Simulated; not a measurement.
## InGa$_{3}$N$_{4}$ (P3m1), random displacements

Level of theory: DFT PBEsol, scalar-relativistic, plane waves, PAW. The runs took a 420 eV cutoff, a Γ-centred 12×12×4 mesh and Gaussian smearing (0.05 eV). No spin polarisation. Energies are free energies at this smearing, counted from the undisturbed cell; pressure is positive in compression.

Zero of the scan (relaxed at this level; it needn't be the usual structure):

```
In Ga N
1.0
     3.26399    0.00000    0.00000
    -1.63199    2.82670    0.00000
     0.00000    0.00000   10.71344
In Ga N
1 3 4
Direct
  0.00000 0.00000 0.99786
  0.66667 0.33333 0.25936
  0.66667 0.33333 0.73802
  0.00000 0.00000 0.49855
  0.66667 0.33333 0.07984
  0.66667 0.33333 0.55610
  0.00000 0.00000 0.31671
  0.00000 0.00000 0.79536
```

The atoms are displaced (Å, in the unstrained cell):

| atom | ux | uy | uz |
| --- | --- | --- | --- |
| In1 | 0.377 | 0.509 | 0.146 |
| Ga2 | 0.179 | -0.266 | 0.065 |
| Ga3 | -0.515 | -0.137 | -0.126 |
| Ga4 | 0.104 | -0.064 | -0.075 |
| N5 | -0.071 | 0.169 | -0.516 |
| N6 | -0.228 | 0.106 | 0.325 |
| N7 | 0.179 | -0.287 | 0.492 |
| N8 | -0.024 | -0.031 | -0.311 |

Strain (Voigt, engineering shear): (-0.0225, 0.0032, -0.0082, 0.0021, -0.0229, 0.0035).

(1) What are the energy change, the stress and the forces?

Answers

(1) ΔE = 3643.4 meV/atom; stress (xx, yy, zz, yz, xz, xy; compression positive) (149.32, 43.87, 108.61, 7.79, 1.51, 82.93) GPa.
```
atom Fx (eV/Å) Fy Fz
 In1     -62.01  -32.36  -12.24
 Ga2      -0.07    0.36    1.20
 Ga3      12.77    9.13    7.08
 Ga4      -2.03    4.18   30.33
  N5      61.69   31.89   11.86
  N6       3.02    1.99  -15.70
  N7       1.63   -4.35  -30.87
  N8     -14.99  -10.85    8.33
```

Cost: 1 run of about 2.3 core-minutes, on Arm Neoverse V2 (shared hosts).